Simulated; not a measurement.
# CaMg2As2: the band gap up the ladder of functionals

One table from this session's results is given with a row withheld; the runs are named, their logs left out.

The runs shown are made with an electronic-structure code. PAW datasets, plane waves. The values are computed, spin-unpolarised, and not measurements.

### The system as given

The cell was relaxed beforehand with r2SCAN.

It is trigonal, P-3m1 (No. 164); a = 4.347 Å, c = 7.116 Å in the conventional setting, 23.29 Å³ an atom. Around Ca lie 6 As at 3.08 Å; around Mg lie 4 As at 2.64–2.73 Å; around As lie 4 Mg at 2.64–2.73 Å and 3 Ca at 3.08 Å.

Structure file:

```
Ca Mg As
1.0
     4.34723    0.00000    0.00000
    -2.17362    3.76481    0.00000
     0.00000    0.00000    7.11596
Ca Mg As
1 2 2
Direct
  0.00000 0.00000 0.00000
  0.33333 0.66667 0.63383
  0.66667 0.33333 0.36617
  0.33333 0.66667 0.25072
  0.66667 0.33333 0.74928
```

The first run:

input.yaml

```yaml
crystal:
  lattice:
    - [4.3472330879, 0.0, 0.0]
    - [-2.1736165439, 3.7648142903, 0.0]
    - [0.0, 0.0, 7.1159644495]
  atoms:
    - { symbol: Ca, position: [0.0, 0.0, 0.0] }
    - { symbol: Mg, position: [0.3333333333, 0.6666666667, 0.6338333809] }
    - { symbol: Mg, position: [0.6666666667, 0.3333333333, 0.3661666191] }
    - { symbol: As, position: [0.3333333333, 0.6666666667, 0.2507208808] }
    - { symbol: As, position: [0.6666666667, 0.3333333333, 0.7492791192] }
kpoints:
  mp_grid: { grid: [12, 12, 4] }
  band_path:
    path:
      - [[0.0, 0.0, 0.0], [0.5, 2.44125036825e-17, -6.105888337937e-19], [0.3333333333333, 0.3333333333333, -8.141184450614e-19], [0.0, 0.0, 0.0], [-2.572471755366e-36, 1.776159583873e-35, 0.5], [0.5, 2.435543565351e-17, 0.5], [0.3333333333333, 0.3333333333333, 0.5], [-2.572471755366e-36, 1.776159583873e-35, 0.5]]
      - [[0.5, 2.435543565351e-17, 0.5], [0.5, 2.44125036825e-17, -6.105888337937e-19]]
      - [[0.3333333333333, 0.3333333333333, 0.5], [0.3333333333333, 0.3333333333333, -8.141184450614e-19]]
    npoints: 10
hamiltonian:
  xc: pbe
scf:
  occupations: { method: fermi_dirac, width: 0.02 }
  n_extra_bands: 5
output:
  forces: true
  stress: true
  eigenvalues: true
```

On the command line:

```sh
dft run input.yaml --threads 2 --pin off --max-ram 29491MiB --backend cpu --events-out ev --progress --plain --runs-dir out
```

Among the steps run: PBE bands along the symmetry lines; r2SCAN at the same geometry; HSE06; PBE+SOC; Single point with PBE0; Single point with LDA; DDH-PBE0 at the same geometry; Single point with Hartree-Fock.

One of the session's tables, all rows but one given; the rest of the session is left out.

| level | gap (eV) |
| --- | --- |
| PBE | 1.26 |
| r2SCAN | 1.67 |
| HSE06 | ? |
| PBE+SOC | 1.20 |
| PBE0 | 2.56 |
| LDA | 1.18 |
| DDH-PBE0 | 1.83 |
| Hartree-Fock | 7.09 |

Estimate the missing values for HSE06.

**Answer.** gap (eV): 1.91. In the column «gap (eV)» it lies between DDH-PBE0 (1.83) and PBE0 (2.56).

Meshes: PBE 12×12×4, r2SCAN 12×12×4, HSE06 6×6×2, PBE+SOC 12×12×4, PBE0 6×6×2, LDA 12×12×4, DDH-PBE0 6×6×2, Hartree-Fock 6×6×2

PBE reaches 66 % of the HSE06 value, and r2SCAN 88 %. PBE0 lies 0.65 eV above HSE06, which differs from it by screening the long-range exchange.

Limits of these values: Warnings in the runs' records: stress exchange threshold loose, stress scf threshold loose.

Time and hardware: 8 timed runs behind this (inputs of 5 atoms) took 7.6 s to 3.5 min of wall time each (median 28 s), on 2 threads of AMD EPYC 7R13 (Zen 3), plus one NVIDIA H100 GPU for 5 of the runs. Among them: LDA single point, 8.1 s on 2 threads; PBE band structure, 11 s on 2 threads; r2SCAN single point, 19 s on 2 threads; PBE0 single point, 38 s on one NVIDIA H100 GPU, with 2 threads; HSE06 single point, 38 s on one NVIDIA H100 GPU, with 2 threads. The times give a sense of scale, and aren't a controlled comparison. The hosts were shared, and the program was a development build.
